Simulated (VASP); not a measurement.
Crystal: FeI2.

```
I Fe
1.0
     4.04000    0.00000    0.00000
    -2.02000    3.49874    0.00000
     0.00000    0.00000    6.75000
I Fe
2 1
Direct
  0.66667 0.33333 0.75000
  0.33333 0.66667 0.25000
  0.00000 0.00000 0.00000
```

| Item | Value |
| --- | --- |
| Program | VASP 6.6.1 |
| Task | relaxation of cell and atoms |
| Functional | PBE |
| Potentials or basis | VASP PAW PBE potentials, release 64 (I, Fe) |
| Cutoff | 580 eV |
| k mesh | 8 × 8 × 4 |
| Occupations | fermi-dirac, width 0.05 eV |
| Spin | collinear spin, ferromagnetic start |
| Starting moments | [0.0, 0.0, 3.0] μB |

At the start: pressure -1.2 GPa; volume 31.80 Å³/atom.

How do energy, volume and symmetry change on relaxing?

Over 23 steps the energy falls by 29.4 meV/atom and the volume is 35.75 Å³/atom (+12.4 %); space group P-3m1 (No. 164, to 0.05 Å); moment 4.00 μB per cell.

The path:
```csv
step,energy change (eV),largest force (eV/Å),pressure (GPa),volume (Å³)
1,0.0000,0.5825,-1.20,95.41
2,-0.0324,0.2498,0.37,92.15
3,-0.0327,0.2057,0.60,91.76
4,-0.0421,0.1645,0.53,92.72
5,-0.0582,0.0616,0.28,95.26
6,-0.0605,0.1162,-0.04,100.45
7,-0.0639,0.0495,0.09,98.31
8,-0.0750,0.0395,-0.22,100.15
9,-0.0792,0.1309,-0.49,101.98
10,-0.0830,0.0031,0.38,100.69
11,-0.0838,0.0413,0.11,101.07
12,-0.0845,0.0303,0.16,101.47
13,-0.0860,0.0091,0.16,102.67
14,-0.0860,0.0878,0.25,105.10
15,-0.0864,0.0614,0.20,104.23
16,-0.0868,0.0475,0.14,104.69
17,-0.0873,0.0083,-0.06,106.09
18,-0.0873,0.0004,-0.13,106.43
19,-0.0876,0.0064,-0.12,106.66
20,-0.0879,0.0170,-0.10,107.07
21,-0.0880,0.0374,-0.09,107.87
22,-0.0881,0.0294,-0.12,107.59
23,-0.0883,0.0015,0.01,107.24
```

Final structure:
```
I Fe
1.0
     4.01947    0.00000    0.00000
    -2.00974    3.48096    0.00000
     0.00000    0.00000    7.66447
I Fe
2 1
Direct
  0.66667 0.33333 0.78974
  0.33333 0.66667 0.21026
  0.00000 0.00000 0.00000
```

Caveat: this functional lacks dispersion, which binds the layers, so the pressure and a relaxed spacing across them are unreliable; the volume moved by +12 % from the deposited cell, more than functionals usually miss.

Run time: the PBE cell relaxation behind this (3 atoms in its input) took 21 min of wall time on one MPI rank of AMD EPYC 9R45 (Zen 5). The command was `mpirun -np 1 vasp_std > vasp.out`. The host was shared with other jobs.
